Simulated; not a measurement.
# Stationary points along a deformation path in MgSe

Computed with an electronic-structure code, DFT PBE, scalar-relativistic, plane waves, PAW. The runs took a 420 eV cutoff, a Γ-centred 8×8×8 mesh and Gaussian smearing (0.05 eV). No spin polarisation. Energies are free energies at this smearing, counted from the undisturbed cell; pressure is positive in compression.

The starting cell (as given, not relaxed at this level; it stands at 1.4 GPa; this zinc-blende form isn't the usual structure):

```xyz
2
Lattice="0.0000 2.9689 2.9689 2.9689 0.0000 2.9689 2.9689 2.9689 0.0000" Properties=species:S:1:pos:R:3 pbc="T T T"
Mg    0.0000    0.0000    0.0000
Se    1.4845    1.4845    1.4845
```

At fixed volume and fractional coordinates, lengths along (0.000, 0.000, 1.000) are scaled against those across it; ρ is that ratio over its starting value. V = 26.170 Å³/atom. Δσ is the stress along the axis less the mean stress across it (compression positive).

```csv
ρ,ΔE (meV/atom),Δσ (GPa),space group
0.707,64.5,3.31,I-4m2
0.780,35.4,2.23,I-4m2
0.850,17.3,1.66,I-4m2
1.000,0.0,0.00,F-43m
1.200,46.1,-5.51,I-4m2
1.414,225.7,-15.38,I-4m2
```

How does the stress give the slope of the energy, and where is the energy stationary?

Along the path d ln(length) is 2/3 d ln ρ on the axis and −1/3 d ln ρ across it, so dE/d ln ρ = −(2/3) V Δσ: the energy falls with ρ where Δσ is positive. Δσ vanishes or changes sign at ρ = 1.000 (F-43m), a minimum at 0.0 meV/atom. Pairs of stationary points between two samples would go unseen, and could change a minimum read from distant neighbours into a maximum. At ρ = 1.000 the cell is cubic, where symmetry alone makes the stress isotropic and the slope zero.

Run times: 6 of the runs behind this (PBE single point; inputs of 2 atoms) took 2.2 to 4.5 s of wall time each (median 3.8 s), on one thread (processor not recorded). The program was a development build.
